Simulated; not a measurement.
Li2PdO2, a database entry at a rescaled volume

```
Pd Li O
1.0
    -1.89789    1.50969    4.74676
     1.89789   -1.50969    4.74676
     1.89789    1.50969   -4.74676
Pd Li O
1 2 2
Direct
  0.00000 0.00000 0.00000
  0.26500 0.26500 0.00000
  0.73500 0.73500 0.00000
  0.64300 0.14300 0.50000
  0.35700 0.85700 0.50000
```

Level: LDA, spin-orbit coupling; 420 eV; 6×5×7 Γ-centred mesh; fermi-dirac occupations (width 0.1 eV); the program, fixed geometry.

The state carries no moments; the state need not be the lowest.

**Question.** What does the stress say?

**Answer.** The pressure is -6.2 GPa (compression positive), so with the atoms held at these fractions the cell would first shrink.

**Question.** Metal or insulator? Give the gap.

**Answer.** The gap is 1.29 eV, indirect (the least direct gap found is 1.60 eV).

**Question.** Which element gives electrons and which takes them?

**Answer.** Bader charges in e: Li +0.87, Pd +0.69, O -1.21. In the mean Li gives up most and O takes most.

**Question.** Which atom feels the largest force, and which way?

**Answer.** The largest is on Li2 (and as large on other atoms): 0.78 eV/Å, components (0.00, 0.00, 0.78). It makes 127° with the line to a nearest neighbour, O4 at 1.90 Å.

Origin: a database entry at a rescaled volume. Caveats: the SCF threshold is loose for a stress.

Timing: the run behind this (5 atoms in its input) needed 1.7 min of wall time on 2 threads (processor not recorded). The program was a development build.
